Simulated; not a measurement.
## KMgF3: relaxation of cell and atoms with PBEsol

The system is KMgF3.

```xyz
5
Lattice="3.9859 0.0000 0.0000 0.0000 3.9859 0.0000 0.0000 0.0000 3.9859" Properties=species:S:1:pos:R:3 pbc="T T T"
K     1.9929    1.9929    1.9929
Mg    0.0000    0.0000    0.0000
F     0.0000    0.0000    1.9929
F     0.0000    1.9929    0.0000
F     1.9929    0.0000    0.0000
```

```
Program               : unnamed code
Task                  : relaxation of cell and atoms
Functional            : PBEsol
Potentials or basis   : built-in PAW
Cutoff                : 420 eV (not typed: the program's choice for these potentials)
k mesh                : 7 × 7 × 7
Occupations           : fermi-dirac, width 0.05 eV
Spin                  : no spin polarisation
Target pressure       : 30 GPa
Target pressure (GPa) : 30
```

```
Relaxed volume                                         : 10.00 Å³/atom
Relaxed cell                                           : a = 3.684 Å, b = 3.684 Å, c = 3.684 Å, α = 90.00°, β = 90.00°, γ = 90.00°
Space group after relaxing (to 0.05 Å)                 : Pm-3m (No. 221)
Energy change on relaxing (the enthalpy is what falls) : +204.0 meV/atom
Ionic steps                                            : 8
Pressure after relaxing                                : 30.0 GPa
Band gap on the k mesh                                 : 9.22 eV, indirect (least direct gap 9.46 eV)
```

Step by step:
```
step  energy change (eV)  largest force (eV/Å)  volume (Å³)
   1              0.0000                0.0000        63.33
   2              0.3739                0.0000        54.51
   3              1.2452                0.0000        48.80
   4              0.9573                0.0000        50.25
   5              0.9697                0.0000        50.18
   6              0.9845                0.0000        50.18
   7              1.0191                0.0000        49.99
   8              1.0201                0.0000        49.99
```

Final structure:
```xyz
5
Lattice="3.6837 0.0000 0.0000 0.0000 3.6837 0.0000 0.0000 0.0000 3.6837" Properties=species:S:1:pos:R:3 pbc="T T T"
K     1.8419    1.8419    1.8419
Mg    0.0000    0.0000    0.0000
F     0.0000    0.0000    1.8419
F     0.0000    1.8419    0.0000
F     1.8419    0.0000    0.0000
```

Levels at points of the mesh, in eV from the valence-band top:
| k point | band 18 | band 19 | band 20 | band 21 | band 22 | band 23 |
| --- | --- | --- | --- | --- | --- | --- |
| (0.00, 0.00, 0.00) | -0.24 | -0.24 | -0.24 | 9.22 | 10.22 | 10.22 |

Run time: 7.8 s on 2 threads of Arm Neoverse V2 (shared host), peak memory 0.33 GiB.

Caveat: the volume moved by over 15 %; odd divisions of the mesh miss points on the zone boundary, where band edges often lie, so the gap on the mesh can be too wide; the plane-wave basis is chosen anew once the cell has moved, so the energies of steps on either side of that aren't comparable; the pressure holds a Pulay correction of +0.8 GPa for the finite cutoff; the PAW data sets come from PBE, with cores solved anew for the run's functional, which leaves a small shift of forces and pressure. A k mesh can miss the band edges.
